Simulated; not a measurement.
A sound run on EuSe (Fm-3m), volume scaled by 0.8 (DFT, LDA, all-electron LAPW, scalar-relativistic):

```yaml
crystal:
  lattice:
    - [0.0, 2.8736076469, 2.8736076469]
    - [2.8736076469, 0.0, 2.8736076469]
    - [2.8736076469, 2.8736076469, 0.0]
  atoms:
    - { symbol: Eu, position: [0.0, 0.0, 0.0], spin: 7.0 }
    - { symbol: Se, position: [0.5, 0.5, 0.5] }
magnetization:
  spin_polarized: true
kpoints:
  mp_grid: { grid: [11, 11, 11] }
scf:
  occupations: { method: fermi_dirac, width: 0.05 }
hamiltonian:
  xc: lda
  pseudopotentials: { kind: all_electron, lapw: { basis_error: 0.001 } }
output:
  forces: true
  stress: true
  eigenvalues: false
  populations: true
```

It converged in 13 iterations. Site moments (μB): Eu1 6.75, Se2 -0.05. Cell moment 6.87 μB. Pressure 5.24 GPa.

The input is then changed, output keys apart:

```diff
+  mixing: { algorithm: anderson, beta: 0.2, ndim: 16 }
```

Q: How does the run end?

A: The calculation finished and met its thresholds. Free energy -360914.8051 eV against -360914.8051 eV, cell moment 6.87 μB, pressure 5.24 GPa. The change did no harm here: the energy is that of the sound run to 1 meV per atom.
```
settings of this run that can trade accuracy for cost: output.eigenvalues: false. Do not mix this run's numbers with those of runs without the same settings; the input reference describes each key
Eu: projections on atomic orbitals take those of the free atom 1s2 2s2 2p6 3s2 3p6 3d10 4s2 4p6 4d10 4f7 5s2 5p6 5d0 6s2, of charge +0.00 (hamiltonian.pseudopotentials.projection_atoms)
Se: projections on atomic orbitals take those of the free atom 1s2 2s2 2p6 3s2 3p6 3d10 4s2 4p4, of charge +0.00 (hamiltonian.pseudopotentials.projection_atoms)
LAPW: plane waves up to 8.203 Å⁻¹, error target 1.0e-3 eV per atom; small_component_spin mean_spin; Se in spheres of 1.294 Å, 24 of its electrons in bands, Dirac shells []; Eu in spheres of 1.580 Å, 33 of its electrons in bands, Dirac shells [] (how accurate: hamiltonian.pseudopotentials.lapw.basis_error, Limitations)
Engine: dft
Pseudopotentials: kind: all_electron
Pseudopotential: Eu, LAPW, valence charge 33, lapw/all_electron/scalar/gaussian/Eu, Koelling and Harmon's equation, gaussian nucleus
Pseudopotential: Se, LAPW, valence charge 24, lapw/all_electron/scalar/gaussian/Se, Koelling and Harmon's equation, gaussian nucleus
Functional definition: SPW92
  exchange = slater_x
  correlation = pw_c
Crystal: 2 atoms, lattice volume = 47.458 Å³
Basis set: ecut = 256.3994297368857 eV, 459 PW (Γ), exchange–correlation at level 2
Bands: 39, of which v1, the nominal top of the filled ones, is band 29 counted from 1 (28 counted from 0)
Symmetry: 48 space group operations
Space group: Fm-3m (ITA 225), of the structure as read, at distance tolerance 3.6e-5 Å
Magnetic group: BNS 225.116 (UNI 1618), of the structure as read, at distance tolerance 3.6e-5 Å
k-points: 56 of 1331
Non-local potential: Eu, projectors of the file, none
Non-local potential: Se, projectors of the file, none
[...]
  E_smearing   = -0.012392  (= −TS)
  E_closure    = 0.000000  (closes the sum)
  E_atoms      = -360896.014090  (free atoms, spherical and without spin; not in F)
  Σ components = -360914.805082   (vs F -360914.805082, Δ=0.00e0)
  Basis errors (estimates in eV, not in F): energy 2.2e-4 per atom: plane waves 1.7e-4 (9.6e-5 summed), levels above the bands 9.7e-68, relativity 4.8e-8, radial functions 4.6e-5, core shells 3.5e-7; eigenvalues (radial functions only) 1.6e-6; not estimated: angular momenta, meshes, grids; target (lapw.basis_error) 1.0e-3; muffin-tin radii Se 1.294 Å, Eu 1.580 Å
--- Forces (eV/Å), atoms counted from 1 ---
  atom   1  Eu     0.00000000    -0.00000000     0.00000000
  atom   2  Se    -0.00000000     0.00000000    -0.00000000
  max |Σ_I F_I| component: 1.24e-29 eV/Å
--- Stress (GPa, compression-positive) ---
        5.239811       0.000000       0.000000
        0.000000       5.239811      -0.000000
        0.000000      -0.000000       5.239811
  P = ⅓ Tr σ = 5.2398 GPa (52.398 kbar)
--- Löwdin populations: 2 sites ---
  site symbol       q [e]    m [muB]
     0     Eu     63.0226     6.9539
     1     Se     33.9461    -0.0937
  spilling = 0.000323 (of n_electrons = 97.000000)
settings of this run that can trade accuracy for cost: output.eigenvalues: false. Do not mix this run's numbers with those of runs without the same settings; the input reference describes each key
```

Of two timed runs behind this (inputs of 2 atoms), the shorter needed 63 s of wall time and the longer 83 s, on one thread of Arm Neoverse V1. Launch command: `dft run input.yaml --threads 1 --pin off --max-ram 3072MiB --backend cpu --events-out ev --progress --plain --runs-dir out`. The hosts were shared, and the program was a development build.
